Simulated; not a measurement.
## Ni$_{2}$Ge: do energies and stresses tell the same story?

All numbers below come from an electronic-structure code, DFT PBE, scalar-relativistic, plane waves, PAW.

Plane waves to 420 eV, a k mesh through Γ of 12×12×8 on the computed 6-atom cell and Gaussian smearing (0.10 eV); no spin polarisation.

Relaxed cell: P6_3/mmc, a = 4.028 Å, b = 4.028 Å, c = 5.101 Å, α = 90.00°, β = 90.00°, γ = 120.00°, 6 atoms in the primitive cell. Whether it is the stable form of this composition wasn't checked.

Energies at zero smearing and pressures from the stress tensor, at volumes with shape and atoms relaxed:
```
V (Å³/atom) E − E(first) (meV/atom) P (GPa)
     10.510                     0.00    30.45
     10.868                   -56.81    20.71
     11.227                   -93.65    12.55
     11.585                  -113.77     5.72
     11.943                  -119.89     0.00
     12.302                  -114.29    -4.79
     12.660                   -98.90    -8.78
     13.138                   -65.94   -13.07
```

Question: Check P = −dE/dV between neighbouring volumes, and get the bulk modulus from the pressures alone.

Answer: With 1 eV/Å³ = 160.2 GPa:
```csv
middle V (Å³/atom),−ΔE/ΔV (GPa),mean P (GPa)
10.689,25.402,25.581
11.048,16.475,16.629
11.406,8.997,9.132
11.764,2.737,2.856
12.122,-2.504,-2.396
12.481,-6.883,-6.783
12.899,-11.054,-10.925
```

The two differ by 0.18 GPa at most. The mean of two end pressures misses the average over a step by about ΔV² P″/12, up to 0.14 GPa here; with that taken off 0.04 GPa remains. The stress is the derivative of the free energy, not of the energy at zero smearing, and with free energies 0.00 GPa remains. Around V = 11.943 Å³/atom, the two neighbours give B = −V ΔP/ΔV = 11.943 × 10.50 / 0.717 = 175.1 GPa, against B0 = 174.1 GPa from the Birch–Murnaghan fit of the energies.

A ferromagnetic start lost its moments in a first run, so spin was left out; other magnetic orders weren't tried.

Wall time of the runs with 6 atoms in the input, where recorded: PBE fixed-volume relaxation (7 runs), 62 to 73 s each; PBE single point, 1.8 min; PBE cell relaxation, 1.8 min. They ran on one thread of Intel Xeon Platinum 8375C (Ice Lake). Launch command: `dft run input.yaml --threads 1 --pin off --max-ram 2560MiB --backend cpu --events-out ev --progress --plain --runs-dir out`. This isn't a like-for-like benchmark. The hosts were shared with other jobs. The program was a development build.
